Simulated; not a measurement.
LuCuS2 (P3m1) from a database structure, relaxed with r2SCAN. Space group P3m1 (No. 156), trigonal; a = 3.839 Å, c = 6.069 Å in the conventional setting, 19.37 Å³ an atom. Lu has 6 S at 2.62–2.75 Å; Cu has 4 S at 2.28–2.35 Å; S has 1 Cu at 2.28 Å and 3 Lu at 2.62 Å; S has 3 Cu at 2.35 Å and 3 Lu at 2.75 Å.

The axes x, y and z are those of this cell:
```yaml
crystal:
  lattice:
    - [3.83921, 0.00000, 0.00000]
    - [-1.91960, 3.32485, 0.00000]
    - [0.00000, 0.00000, 6.06938]
  atoms:
    - { symbol: Lu, position: [0.33333, 0.66667, 0.00326] }
    - { symbol: Cu, position: [0.66667, 0.33333, 0.39670] }
    - { symbol: S, position: [0.66667, 0.33333, 0.77279] }
    - { symbol: S, position: [0.00000, 0.00000, 0.27025] }
```

Unstrained: PBE gives an indirect gap of 1.355 eV, from Γ to L; the least direct gap is 1.825 eV at Γ. r2SCAN gives an indirect gap of 1.625 eV, from Γ to L; the least direct gap is 2.303 eV at Γ. HSE06 gives an indirect gap of 2.412 eV, from Γ to L; the least direct gap is 3.134 eV at Γ. Meshes: PBE 12×12×4, r2SCAN 12×12×4, HSE06 6×6×4. Strains are changes of length per length. After each strain the atoms were relaxed again with r2SCAN in this cell and within any symmetry left, so distortions that break it or need a larger cell weren't tested; points keep the names that they have in the unstrained zone. No spin polarisation and no zero-point or thermal motion.

(1) For epitaxial -4.06 % in the xy plane, how far does the free direction move, and what happens to the gap?

(2) Apply isotropic +5.6 % on every length. How far does the gap move, against the unstrained cell?

(3) Apply uniaxial +2.16 % along z, other directions held. How far does the gap move, against the unstrained cell?

(4) Estimate what biaxial +3.45 % in x and y, z held does to the gap.

(5) Order the strained cells by their HSE06 gap, smallest first.
A. epitaxial -4.06 % in the xy plane
B. biaxial +3.45 % in x and y, z held
C. uniaxial +2.16 % along z, other directions held
D. isotropic +5.6 % on every length

Answers

(1) The normal strain at zero normal stress is +2.77 %, 0.68 of the in-plane strain with the sign turned. PBE: the gap goes from 1.355 to 0.940 eV (-0.415 eV); with r2SCAN the top three valence levels at Γ, grouped 2+1 from the top over 162 meV, become 2+1 over 333 meV. r2SCAN: the gap goes from 1.625 to 1.204 eV (-0.421 eV). HSE06: the gap goes from 2.412 to 1.930 eV (-0.482 eV).

(2) PBE: the gap goes from 1.355 to 1.319 eV (-0.035 eV); it turns from indirect (Γ → L) to direct (Γ); with r2SCAN the top three valence levels at Γ, grouped 2+1 from the top over 162 meV, become 2+1 over 88 meV. r2SCAN: the gap goes from 1.625 to 1.800 eV (+0.175 eV); it turns from indirect (Γ → L) to direct (Γ). HSE06: the gap goes from 2.412 to 2.692 eV (+0.280 eV); it turns from indirect (Γ → L) to direct (Γ). The r2SCAN energy rises by 117.8 meV an atom.

(3) PBE: the gap goes from 1.355 to 1.334 eV (-0.021 eV); with r2SCAN the top three valence levels at Γ, grouped 2+1 from the top over 162 meV, become 2+1 over 195 meV. r2SCAN: the gap goes from 1.625 to 1.602 eV (-0.023 eV). HSE06: the gap goes from 2.412 to 2.400 eV (-0.012 eV). The r2SCAN energy rises by 4.1 meV an atom.

(4) PBE: the gap goes from 1.355 to 1.497 eV (+0.143 eV); it turns from indirect (Γ → L) to direct (Γ); with r2SCAN the top three valence levels at Γ, grouped 2+1 from the top over 162 meV, become 2+1 over 79 meV. r2SCAN: the gap goes from 1.625 to 1.862 eV (+0.237 eV); the edges move from Γ → L to Γ → M. HSE06: the gap goes from 2.412 to 2.658 eV (+0.246 eV); the edges move from Γ → L to Γ → M. The r2SCAN energy rises by 27.0 meV an atom.

(5) A (1.93 eV), C (2.40 eV), B (2.66 eV), D (2.69 eV).

The runs are scalar-relativistic, without spin-orbit coupling.

The meshes of the hybrids are coarse, so their gaps aren't converged to the digits shown.

The splittings at Γ are without spin-orbit coupling, which regroups them where it is of like size.

Wall times with 4 atoms in the input: PBE single point (5 runs), 7.8 to 8.7 s each; r2SCAN single point (5 runs), 14 to 22 s each; HSE06 single point (5 runs), 2 to 2.4 min each. They ran on 4 threads of Arm Neoverse V1. Launch command: `dft run input.yaml --threads 4 --pin off --max-ram 4608MiB --backend cpu --events-out ev --progress --plain --runs-dir out`. This isn't a like-for-like benchmark. The hosts were shared, so the times are rough. The program was a development build.
